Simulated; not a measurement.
SCF settings and convergence: Na

We look at Na: an experimental structure (space group Im-3m), with 1 atom per cell. Source: COD entry 9008545; it may be a high-temperature, high-pressure or metastable form.

```
CELL_PARAMETERS angstrom
-2.14530 2.14530 2.14530
2.14530 -2.14530 2.14530
2.14530 2.14530 -2.14530
ATOMIC_POSITIONS crystal
Na 0.00000 0.00000 0.00000
```

Atoms are numbered from 1 in the order listed.

Level of theory: DFT, r2SCAN, PAW, plane waves, scalar-relativistic.

* Plane-wave cutoff: 500 eV
* k-point mesh: 10×10×10 (Γ-centred)
* Occupations: Fermi–Dirac smearing, 0.05 eV
* Valence electrons: 9
* Spin: off

The starting density is a sum of atomic densities corrected by a trained network, so it is already close to self-consistency.

Launched as:
```sh
dft run input.yaml --threads 2 --pin off --max-ram 5120MiB --backend cpu --events-out ev --progress --plain --runs-dir out
```

Machine: 2 threads of Arm Neoverse V2, with other jobs on the host.

Each row changes the named settings. The search for lower states is off throughout, and rows that name a mixer don't switch to direct minimisation unless they say so. “A, then B” is a new run with the settings A changed by B. Counts include iterations that the program adds to test a close or to solve more bands, and some failed runs stop two short of their limit.

| settings | iteration limit | outcome | wall time (s) | result against the default run |
| --- | --- | --- | --- | --- |
| default SCF settings | default | converged in 6 iterations | 1.5 | reference |
| 2 bands beyond the filled ones | 70 | converged in 6 iterations | 1.2 | the same free energy |
| cutoff in an unknown unit | default | input refused | 0.02 | YAML parse error: error: line 12 column 12: unknown unit factor `ev/atom` [...] |
| Anderson, β 0.8, history 2, no preconditioner | 70 | converged in 5 iterations | 1.1 | the same free energy |
| Broyden, β 0.5, preconditioner Kerker scaled by the density of states | 70 | converged in 6 iterations | 1.2 | the same free energy |
| Broyden, β 0.5, history 3, no preconditioner | 70 | converged in 5 iterations | 1.2 | the same free energy |
| Fermi–Dirac width 0.001 eV, no switch to direct minimisation | 70 | converged in 6 iterations | 1.3 | free energy shifted by +4.9 meV/atom, zero-width estimate shifted by +2.0 meV/atom |
| cutoff 250 eV | 70 | converged in 6 iterations | 0.59 | free energy shifted by +453 meV/atom, so these numbers say nothing of the material, pressure -0.2 GPa against -0.3 |
| Broyden, β 0.5, preconditioner LDOS | 70 | converged in 6 iterations | 1.2 | the same free energy |
| Broyden, β 0.5, preconditioner local Kerker | 70 | converged in 5 iterations | 1.2 | the same free energy |
| Fermi–Dirac smearing, width 1.2 eV | 70 | converged in 6 iterations | 1.6 | free energy shifted by -998 meV/atom, zero-width estimate shifted by -86.7 meV/atom, so these numbers say nothing of the material, pressure 1.6 GPa against -0.3 |

With the default settings (MSR1 mixing, preconditioner none) the run converges, with no gap on the k-mesh. At the default threshold and band count the same state takes 5 iterations at best (“Anderson, β 0.8, history 2, no preconditioner”) and 6 at worst (“Broyden, β 0.5, preconditioner LDOS”). 1 of 11 runs gave no result.
